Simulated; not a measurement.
**Gradients around a point defect in KBr with Na replacing K**

Defect: Na replacing K, neutral cell, 32 atoms; a supercell of KBr (CsCl type, Pm-3m) built from a computed structure from the Materials Project (it need not be an observed phase), with all atoms left at the host's positions.

Space group Fm-3m (No. 225); a = 16.1740 Å.

| site | Wyckoff | site symmetry | x | y | z |
| --- | --- | --- | --- | --- | --- |
| Na | 4a | m-3m | 0.0000 | 0.0000 | 0.0000 |
| K2 | 24d | m.mm | 0.0000 | 0.2500 | 0.2500 |
| K5 | 8c | -43m | 0.2500 | 0.2500 | 0.2500 |
| K8 | 24e | 4m.m | 0.2500 | 0.5000 | 0.5000 |
| K12 | 4b | m-3m | 0.5000 | 0.5000 | 0.5000 |
| Br17 | 32f | .3m | 0.1250 | 0.1250 | 0.1250 |
| Br21 | 32f | .3m | 0.3750 | 0.3750 | 0.3750 |

One atom of each set is listed; the run and its k-mesh use a cell of 32 atoms with edges of 11.44, 11.44, 11.44 Å.

All values are calculated (DFT, PBE, plane waves and PAW, scalar-relativistic, 420 eV cutoff, Γ-centred 2×2×2 k-points, Fermi–Dirac smearing 0.01 eV), not measured.

C_Q = eQV_zz/h, which is 24.18 MHz for Q = 1 b and V_zz = 10²¹ V/m²; η = (V_xx − V_yy)/V_zz.

Moments used: Q(23Na) = 104.0 mb; Q(79Br) = 308.7 mb; Q(39K) = 60.30 mb.

Problem. What gradients do the nuclei at and around the defect feel?

Solution. The run is not spin-polarised.

| site | atoms alike | distance (Å) | V_zz (10²¹ V/m²) | η | C_Q (MHz) |
| --- | --- | --- | --- | --- | --- |
| Na | 1 | 0.00 | 0.00 | – | 0 |
| Br17 | 8 | 3.50 | 1.58 | 0.00 | 11.8 |
| K8 | 6 | 4.04 | -0.058 | 0.00 | -0.085 |
| K2 | 6 | 5.72 | 0.009 | 0.87 | 0.013 |
| Br21 | 8 | 6.71 | 0.049 | 0.00 | 0.362 |
| K5 | 2 | 7.00 | 0.00 | – | 0 |
| K12 | 1 | 8.09 | 0.00 | – | 0 |

In the pure host every site is cubic and has no gradient, so all of these come from the defect and its images; values under about 0.05 can also be numerical noise.

The impurity has 8 Br at 3.50 Å.

The defect repeats with the cell of 32 atoms, so it feels its images. K2, Br21, K5 and K12 lie about as near to a second image as to the first, so V_zz and η there (zeros too) aren't those beside a lone defect. The neighbours have not yet relaxed around the defect (largest force 0.11 eV/Å), so a real crystal will differ.

Cost: the run behind this (32 atoms in its input) took 42 s of wall time on one thread of Arm Neoverse V2. Launch command: `dft run input.yaml --threads 1 --pin off --max-ram 3072MiB --backend cpu --events-out ev --progress --plain --runs-dir out`. The machine was shared, so the time is rough. The program was a development build.
